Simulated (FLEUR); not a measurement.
# Pb (P6_3/mmc) in FLEUR: notebook

Runs on Pb. Level: PBE. Tasks: equation of state.

Program: FLEUR MaX-R8.1 (later development tree). These are calculated values, not measurements. Logs are shortened: lines on timing, memory, paths and dates and some standing lists are left out, and cuts for length are marked.

### 1 The structure

The structure is hexagonal, space group P6_3/mmc (No. 194). Conventional cell: a = 3.480 Å, b = 3.480 Å, c = 5.590 Å, α = 90.00°, β = 90.00°, γ = 120.00°. Pb (site symmetry -6m2) is surrounded by 12 Pb at 3.44 to 3.48 Å.

This isn't the form of Pb at room conditions, which is fcc.

### 2 Equation of state, PBE, 27.55 Å³/atom (volume scaled by 0.94)

The input, inp.xml:

```xml
<?xml version="1.0" encoding="UTF-8" standalone="no"?>
<fleurInput fleurInputVersion="0.39">
   <comment>
      Pb                                                                                                  
   </comment>
   <calculationSetup>
      <cutoffs Kmax="4.1" Gmax="12.7" GmaxXC="12.7" numbands="0"/>
      <scfLoop itmax="60" minDistance="0.00001" maxIterBroyd="15" imix="Anderson" alpha="0.05" precondParam="0.0" spinf="2.0" sdNocoIR="T"/>
      <coreElectrons ctail="T" frcor="F" kcrel="0" coretail_lmax="0"/>
      <xcFunctional name="pbe" relativisticCorrections="F"/>
      <magnetism jspins="1"/>
      <soc l_soc="F" theta="0.0" phi="0.0" spav="F"/>
      <expertModes spex="0" secvar="F"/>
      <geometryOptimization l_f="F" forcealpha="1.0" forcemix="BFGS" epsdisp="0.0005" epsforce="0.0002"/>
      <ldaU l_linMix="F" mixParam="0.05" spinf="1.0"/>
   </calculationSetup>
   <cell>
      <bzIntegration valenceElectrons="40.0" mode="hist" fermiSmearingEnergy="0.00183747">
         <kPointListSelection listName="default-1"/>
         <!-- k-points included here -->
         <xi:include xmlns:xi="http://www.w3.org/2001/XInclude" href="kpts.xml"> </xi:include>
      </bzIntegration>
      <!-- symmetry operations included here -->
      <xi:include xmlns:xi="http://www.w3.org/2001/XInclude" href="sym.xml"> </xi:include>
      <bulkLattice scale="0.9795861087">
         <bravaisMatrix>
            <row-1>    6.5762469136079993     0.0000000000000000     0.0000000000000000</row-1>
            <row-2>   -3.2881234568039996     5.6951968888005178     0.0000000000000000</row-2>
            <row-3>    0.0000000000000000     0.0000000000000000    10.5635690365139983</row-3>
         </bravaisMatrix>
      </bulkLattice>
   </cell>
   <atomSpecies>
      <species name="Lead (Pb)" element="Pb" atomicNumber="82">
         <mtSphere radius="2.66" gridPoints="879" logIncrement="0.015"/>
         <atomicCutoffs lmax="11" lnonsphr="8"/>
         <electronConfig flipSpins="F">
            <coreConfig>(1s1/2) (2s1/2) (2p1/2) (2p3/2) (3s1/2) (3p1/2) (3p3/2) (4s1/2) (3d3/2) (3d5/2) (4p1/2) (4p3/2) (4d3/2) (4d5/2) (4f5/2) (4f7/2) (5s1/2)</coreConfig>
            <valenceConfig>(5p1/2) (5p3/2) (6s1/2) (5d3/2) (5d5/2) (6p1/2) (6p3/2)</valenceConfig>
            <stateOccupation state="(6p1/2)" spinUp="0.333333" spinDown="0.333333"/>
            <stateOccupation state="(6p3/2)" spinUp="0.666667" spinDown="0.666667"/>
         </electronConfig>
         <energyParameters s="6" p="6" d="5" f="5"/>
         <lo type="SCLO" l="1" n="5" eDeriv="0"/>
         <lo type="SCLO" l="1" n="5" eDeriv="1"/>
         <lo type="SCLO" l="0" n="6" eDeriv="2"/>
         <lo type="SCLO" l="2" n="5" eDeriv="2"/>
         <lo type="SCLO" l="3" n="5" eDeriv="2"/>
      </species>
   </atomSpecies>
   <atomGroups>
      <atomGroup species="Lead (Pb)">
         <relPos label="                   1">-1.000/3.000 1.000/3.000 -1.000/4.000</relPos>
         <relPos label="                   2">1.000/3.000 -1.000/3.000 1.000/4.000</relPos>
         <force calculate="T" relaxXYZ="TTT"/>
      </atomGroup>
   </atomGroups>
   <output dos="F" band="F" slice="F">
      <checks vchk="F" cdinf="F"/>
      <bandDOS minEnergy="-.5*Htr" maxEnergy="0.5*Htr" sigma="0.015" storeEVData="T"/>
      <vacuumDOS vacdos="F" integ="F" star="F" nstars="0" locx1="0.0" locy1="0.0" locx2="0.0" locy2="0.0" nstm="0" tworkf="0.0"/>
      <unfoldingBand unfoldBand="F" supercellX="1" supercellY="1" supercellZ="1"/>
      <plotting iplot="0" polar="F">
         <plot TwoD="T" vec1="  1.0  0.0  0.0" vec2="  0.0  1.0  0.0" vec3="  0.0  0.0  1.0" zero="  0.0  0.0  0.0" file="plot"/>
      </plotting>
      <chargeDensitySlicing numkpt="0" minEigenval="0.0" maxEigenval="0.0" nnne="0" pallst="F"/>
      <specialOutput eonly="F"/>
      <moessbauerParams electricFieldGradient="T" isomerShift="T" coreHyperfine="T" valenceHyperfine="T"/>
      <magneticCircularDichroism mcd="F" energyLo="-10.0" energyUp="0.0"/>
   </output>
  <!-- We include the file relax.xml here to enable relaxations (see documentation) -->
  <xi:include xmlns:xi="http://www.w3.org/2001/XInclude" href="relax.xml"> <xi:fallback/> </xi:include>
</fleurInput>
```

Potentials or basis: all-electron, FLAPW.

Launch:

```sh
$ inpgen -f crystal.txt -profile fastHighL
$ # inp.xml edited to the form shown
$ fleur_MPI
```

The log of the run:

```text
Welcome to FLEUR        (www.flapw.de)
      MaX-Release 8.1          (www.max-centre.eu)

 ========== k-point set info ==========
 Selected k-point list: default-1
 k-point list type: mesh
 9 x 9 x 5
 Number of k points: 36

 ------------Calculation Setup---------------------------
 Number of MPI-tasks      :            1
 Number of PE/node        :            1
 Number of OMP-threads    :            1
 Most efficient MPI parallelization for:
           1           2           3           4           6           9          12          18          36
 Additional eigenvalue parallelization possible
 Number of basis functions:          522
 Approximate size of matrices (H+S) per k-point:         0.004 GB
 --------------------------------------------------------
 Iteration:     1   Distance:      11.35820638 me/bohr^3
 Iteration:     2   Distance:      10.68758932 me/bohr^3
 Iteration:     3   Distance:       3.38940310 me/bohr^3
 Iteration:     4   Distance:       0.25224507 me/bohr^3
 Iteration:     5   Distance:       0.25001216 me/bohr^3
 Iteration:     6   Distance:       0.04774245 me/bohr^3
 Iteration:     7   Distance:       0.00338936 me/bohr^3
 Iteration:     8   Distance:       0.00324748 me/bohr^3
 Iteration:     9   Distance:       0.00039231 me/bohr^3
 Iteration:    10   Distance:       0.00006543 me/bohr^3
 Iteration:    11   Distance:       0.00004799 me/bohr^3
 Iteration:    12   Distance:       0.00000227 me/bohr^3

 ********************************************************************
 Run finished successfully
 Stop message:
   all done
 ********************************************************************
```

out.xml (last iteration):

```text
<iteration numberForCurrentRun="   12" overallNumber="   12">
         <energyParameters units="Htr">
            <atomicEP atomType="1" spin="1" branch="6s" branchLowest="-4.79" branchHighest="0.65" value="0.0095688680"/>
            <atomicEP atomType="1" spin="1" branch="6p" branchLowest="-2.65" branchHighest="1.48" value="0.2864531840"/>
            <atomicEP atomType="1" spin="1" branch="5d" branchLowest="-14.25" branchHighest="-0.22" value="-0.2502207249"/>
            <atomicEP atomType="1" spin="1" branch="5f" branchLowest="-4.39" branchHighest="1.94" value="0.6236313566"/>
            <loAtomicEP atomType="1" spin="1" branch="5p" branchLowest="-23.18" branchHighest="-2.65" value="-2.7181843059"/>
            <loAtomicEP atomType="1" spin="1" branch="5p" branchLowest="-23.18" branchHighest="-2.65" value="-2.7181843059"/>
            <loAtomicEP atomType="1" spin="1" branch="6s" branchLowest="-4.79" branchHighest="0.65" value="0.0095688680"/>
            <loAtomicEP atomType="1" spin="1" branch="5d" branchLowest="-14.25" branchHighest="-0.22" value="-0.2816866601"/>
            <loAtomicEP atomType="1" spin="1" branch="5f" branchLowest="-4.39" branchHighest="1.94" value="0.6236188700"/>
         </energyParameters>
         <eigenvalues>
            <eigenvaluesAt spin="1" ikpt="1" k_x="0.00000000" k_y="0.00000000" k_z="0.00000000">
                      -2.6534493054       -2.6534493054       -2.6534085845       -2.6534085845       -2.6528407457
                      -2.6526232090       -0.2925412311       -0.2898672573       -0.2898431484       -0.2898431484
                      -0.2887065039       -0.2887065039       -0.2864224777       -0.2864224777       -0.2778041784
                      -0.2778041784       -0.1171333793        0.0441334069        0.1696748144        0.5581094884
                       0.5581094884        0.6333805104        0.6333805104        0.6605906162        0.6753574376
                       0.6754718826        0.7689613104        0.8159542217        0.8159542218        0.8301923616
                       0.8368765404
            </eigenvaluesAt>
            <eigenvaluesAt spin="1" ikpt="2" k_x="0.00000000" k_y="0.00000000" k_z="0.20000000">
                      -2.6534454535       -2.6534454535       -2.6534125477       -2.6534125477       -2.6528199982
                      -2.6526442024       -0.2921540441       -0.2905021369       -0.2905021369       -0.2899618672
                      -0.2891823269       -0.2891823269       -0.2848335232       -0.2848335232       -0.2782600617
                      -0.2782600617       -0.1091056424        0.0077236483        0.2225813964        0.5645290588
                       0.5645290588        0.5731630176        0.6259487326        0.6259487326        0.6768988097
                       0.6779322709        0.7551856576        0.7920795712        0.7970879131        0.7970879131
                       0.8160132659
            </eigenvaluesAt>
            <eigenvaluesAt spin="1" ikpt="3" k_x="0.00000000" k_y="0.00000000" k_z="0.40000000">
                      -2.6534353445       -2.6534353445       -2.6534227840       -2.6534227840       -2.6527657793
                      -2.6526985756       -0.2912501660       -0.2908016567       -0.2908016567       -0.2903924473
                      -0.2901699431       -0.2901699431       -0.2820956338       -0.2820956338       -0.2797125935
                      -0.2797125935       -0.0848325633       -0.0445961930        0.3240006175        0.4442609685
                       0.5822658607        0.5822658607        0.6059849722        0.6059849722        0.6806488005
                       0.6819745352        0.7432212852        0.7560614451        0.7844305367        0.7844305368
                       0.7924524383
            </eigenvaluesAt>
            <eigenvaluesAt spin="1" ikpt="4" k_x="0.00000000" k_y="0.11111111" k_z="0.00000000">
                      -2.6534649507       -2.6534547999       -2.6534257181       -2.6534122556       -2.6528335632
                      -2.6526277542       -0.2924243308       -0.2906700356       -0.2886969932       -0.2885151909
                      -0.2879307688       -0.2874322669       -0.2870911740       -0.2869655208       -0.2787938651
                      -0.2775965611       -0.1086526806        0.0503193653        0.1797881891        0.4753898889
                       0.5251873957        0.5771263807        0.6443765946        0.6486796710        0.6735344786
                       0.7196402937        0.7371426322        0.7683741101        0.8073816003        0.8131439946
                       0.8181849853
            </eigenvaluesAt>
         </eigenvalues>
         <bandgap value="0.1522438379" units="eV"/>
         <sumValenceSingleParticleEnergies value="-36.3939400281" units="Htr"/>
         <FermiEnergy value="0.3394717885" units="Htr"/>
         <valenceDensity>
            <mtCharges spin="1">
               <mtCharge atomType="1" total="18.0833985" s="1.4125074" p="6.8234231" d="9.8332863" f="0.0127003"/>
            </mtCharges>
            <spinDependentCharge spin="1" total="40.0000000" interstitial="3.8332030" mtSpheres="36.1667970"/>
            <totalCharge value="39.9999999999"/>
         </valenceDensity>
         <coreStates atomType="     1" atomicNumber=" 82" spin="1" kinEnergy="  24108.4258212592" eigValSum=" -12918.4294352559" lostElectrons=" 0.000046">
            <state n="1" l="0" j="0.5" energy="-3232.8279160557" weight="1.0000000000"/>
            <state n="2" l="0" j="0.5" energy="-577.3242911002" weight="1.0000000000"/>
            <state n="2" l="1" j="0.5" energy="-554.3228374642" weight="1.0000000000"/>
            <state n="2" l="1" j="1.5" energy="-473.8404722673" weight="2.0000000000"/>
            <state n="3" l="0" j="0.5" energy="-138.2068427489" weight="1.0000000000"/>
            <state n="3" l="1" j="0.5" energy="-127.8449042843" weight="1.0000000000"/>
[... 9 lines left out ...]
            <state n="4" l="3" j="3.5" energy="-4.3078056740" weight="4.0000000000"/>
            <state n="5" l="0" j="0.5" energy="-4.7951163603" weight="1.0000000000"/>
         </coreStates>
         <allElectronCharges>
            <spinDependentCharge spin="1" total="164.0000000" interstitial="3.8332949" mtSpheres="160.1667051"/>
            <totalCharge value="164.0000000020"/>
         </allElectronCharges>
         <moessbauerParams unitsHFF="kG" unitsIS="e/bohr^3" unitsEFG="Htr/bohr^2">
            <coreIsomerShift atomType="1" isTotal="2990758.72819">
               <shell n="1" l="0" isomerShift="2456519.30822"/>
               <shell n="2" l="0" isomerShift="379129.68398"/>
               <shell n="2" l="1" isomerShift="30103.44615"/>
               <shell n="3" l="0" isomerShift="87671.82903"/>
               <shell n="3" l="1" isomerShift="7816.60478"/>
               <shell n="4" l="0" isomerShift="22673.57144"/>
               <shell n="3" l="2" isomerShift="0.00328"/>
               <shell n="4" l="1" isomerShift="1997.27672"/>
               <shell n="4" l="2" isomerShift="0.00091"/>
               <shell n="4" l="3" isomerShift="0.00000"/>
               <shell n="5" l="0" isomerShift="4847.00368"/>
            </coreIsomerShift>
            <isomerShift atomType="1" nucleusRadius="0.0001398" averageDensity="2991312.54007"/>
            <electricFieldGradient atomType="1" VXX="0.66257" VYY="0.66257" VZZ="-1.32514" asymParam="0.00000">
            </electricFieldGradient>
         </moessbauerParams>
         <totalEnergy                                    value="   -41856.5431044413" units="Htr">
            <sumOfEigenvalues                            value="   -25873.2528105399">
               <coreElectrons value="-25836.8588705119"/>
               <valenceElectrons value="-36.3939400281"/>
            </sumOfEigenvalues>
            <densityCoulombPotentialIntegral value="-73584.3809165979"/>
            <densityEffectivePotentialIntegral value="-74606.1822243028"/>
            <chargeDenXCDenIntegral value="-780.6796704508"/>
            <FockExchangeEnergyValence value="0.0000000000"/>
            <FockExchangeEnergyCore value="0.0000000000"/>
            <atomTypeDependentContributions atomType="1">
               <electronNucleiInteractionDifferentMTs value="52933.9654579028"/>
               <MadelungTerm value="-82.6369315517"/>
            </atomTypeDependentContributions>
            <tkbTimesEntropy value="0.0003119674"/>
            <freeEnergy value="-41856.5434164087"/>
            <extrapolationTo0K value="-41856.5432604250"/>
         </totalEnergy>
         <densityConvergence units="me/bohr^3">
            <chargeDensity spin="1" distance="0.0000022705"/>
         </densityConvergence>
      </iteration>
```

Wall time 32 s (1 thread of Arm Neoverse V2, shared host); peak memory 0.08 GiB.

Results:

```
Free energy                                           : -1138974.5698 eV
Band gap on the k mesh                                : none (metal or under the smearing width)
Valence electrons inside the program's atomic spheres : Pb 18.08 (radii Pb 2.66 bohr)
```

### 3 Equation of state, PBE, 28.14 Å³/atom (volume scaled by 0.96)

inp.xml: that of step 2 with these lines changed.

```diff
@@ -24,3 +24,3 @@
       <xi:include xmlns:xi="http://www.w3.org/2001/XInclude" href="sym.xml"> </xi:include>
-      <bulkLattice scale="0.9795861087">
+      <bulkLattice scale="0.9864848297">
          <bravaisMatrix>
```

Potentials or basis: all-electron, FLAPW.

Launch:

```sh
$ inpgen -f crystal.txt -profile fastHighL
$ # inp.xml edited to the form shown
$ fleur_MPI
```

Run time: 34 s. Hardware: 1 thread of Arm Neoverse V2, shared host; peak memory 0.08 GiB.

It converged, with:

- Free energy: -1138974.6247 eV
- Band gap on the k mesh: none (metal or under the smearing width)
- Valence electrons inside the program's atomic spheres: Pb 18.07 (radii Pb 2.66 bohr)

### 4 Equation of state, PBE, 28.73 Å³/atom (volume scaled by 0.98)

inp.xml: that of step 3 with these lines changed.

```diff
@@ -24,3 +24,3 @@
       <xi:include xmlns:xi="http://www.w3.org/2001/XInclude" href="sym.xml"> </xi:include>
-      <bulkLattice scale="0.9864848297">
+      <bulkLattice scale="0.9932883884">
          <bravaisMatrix>
```

Launch:

```sh
$ inpgen -f crystal.txt -profile fastHighL
$ # inp.xml edited to the form shown
$ fleur_MPI
```

Run time: 35 s. Hardware: 1 thread of Arm Neoverse V2, shared host; peak memory 0.08 GiB.

Results (log left out):

* Free energy: -1138974.6690 eV
* Band gap on the k mesh: none (metal or under the smearing width)
* Valence electrons inside the program's atomic spheres: Pb 18.05 (radii Pb 2.66 bohr)

### 5 Equation of state, PBE, 29.31 Å³/atom

inp.xml: that of step 4 with these lines changed.

```diff
@@ -24,3 +24,3 @@
       <xi:include xmlns:xi="http://www.w3.org/2001/XInclude" href="sym.xml"> </xi:include>
-      <bulkLattice scale="0.9932883884">
+      <bulkLattice scale="1.0000000000">
          <bravaisMatrix>
```

Launch:

```sh
$ inpgen -f crystal.txt -profile fastHighL
$ # inp.xml edited to the form shown
$ fleur_MPI
```

Wall time 35 s (1 thread of Arm Neoverse V2, shared host); peak memory 0.08 GiB.

The run converged. Its results:

```
Free energy                                           : -1138974.7040 eV
Band gap on the k mesh                                : none (metal or under the smearing width)
Valence electrons inside the program's atomic spheres : Pb 18.04 (radii Pb 2.66 bohr)
```

### 6 Equation of state, PBE, 29.90 Å³/atom (volume scaled by 1.02)

inp.xml: that of step 5 with these lines changed.

```diff
@@ -24,3 +24,3 @@
       <xi:include xmlns:xi="http://www.w3.org/2001/XInclude" href="sym.xml"> </xi:include>
-      <bulkLattice scale="1.0000000000">
+      <bulkLattice scale="1.0066227096">
          <bravaisMatrix>
```

Potentials or basis: all-electron, FLAPW.

Launch:

```sh
$ inpgen -f crystal.txt -profile fastHighL
$ # inp.xml edited to the form shown
$ fleur_MPI
```

It took 37 s on 1 thread of Arm Neoverse V2, shared host; peak memory 0.08 GiB.

The run converged. Its results:

```
Free energy                                           : -1138974.7306 eV
Band gap on the k mesh                                : none (metal or under the smearing width)
Valence electrons inside the program's atomic spheres : Pb 18.03 (radii Pb 2.66 bohr)
```

### 7 Equation of state, PBE, 30.49 Å³/atom (volume scaled by 1.04)

inp.xml: that of step 6 with these lines changed.

```diff
@@ -24,3 +24,3 @@
       <xi:include xmlns:xi="http://www.w3.org/2001/XInclude" href="sym.xml"> </xi:include>
-      <bulkLattice scale="1.0066227096">
+      <bulkLattice scale="1.0131594038">
          <bravaisMatrix>
```

Launch:

```sh
$ inpgen -f crystal.txt -profile fastHighL
$ # inp.xml edited to the form shown
$ fleur_MPI
```

It took 37 s on 1 thread of Arm Neoverse V2, shared host; peak memory 0.08 GiB.

The run converged. Its results:

```yaml
Free_energy: -1138974.7499 eV
Band_gap_on_the_k_mesh: none (metal or under the smearing width)
Valence_electrons_inside_the_program's_atomic_spheres: Pb 18.02 (radii Pb 2.66 bohr)
```

### 8 Equation of state, PBE, 31.07 Å³/atom (volume scaled by 1.06)

inp.xml: that of step 7 with these lines changed.

```diff
@@ -24,3 +24,3 @@
       <xi:include xmlns:xi="http://www.w3.org/2001/XInclude" href="sym.xml"> </xi:include>
-      <bulkLattice scale="1.0131594038">
+      <bulkLattice scale="1.0196128224">
          <bravaisMatrix>
```

Launch:

```sh
$ inpgen -f crystal.txt -profile fastHighL
$ # inp.xml edited to the form shown
$ fleur_MPI
```

Run time: 38 s. Hardware: 1 thread of Arm Neoverse V2, shared host; peak memory 0.08 GiB.

Results (log left out):

* Free energy: -1138974.7626 eV
* Band gap on the k mesh: none (metal or under the smearing width)
* Valence electrons inside the program's atomic spheres: Pb 18.01 (radii Pb 2.66 bohr)

### 9 Equation of state, PBE

Potentials or basis: all-electron, FLAPW.

No new run: the results of the series are fitted here.

Results:

| Item | Value |
| --- | --- |
| Equilibrium volume | 32.17 Å³/atom (rough: see the caveat) |
| Bulk modulus at fixed shape and positions | 35 GPa (rough) |

Energy against volume, from the lowest point:
| volume (Å³/atom) | energy (meV/atom) |
| --- | --- |
| 27.555 | 96.39 |
| 28.141 | 68.97 |
| 28.727 | 46.79 |
| 29.314 | 29.33 |
| 29.900 | 16.01 |
| 30.486 | 6.37 |
| 31.073 | 0.00 |

Caveat: the minimum lies near or beyond the end of the volumes run; the cell was scaled at fixed shape and fractional positions, which overstates the stiffness of a crystal with free parameters, most of all of layers and chains.
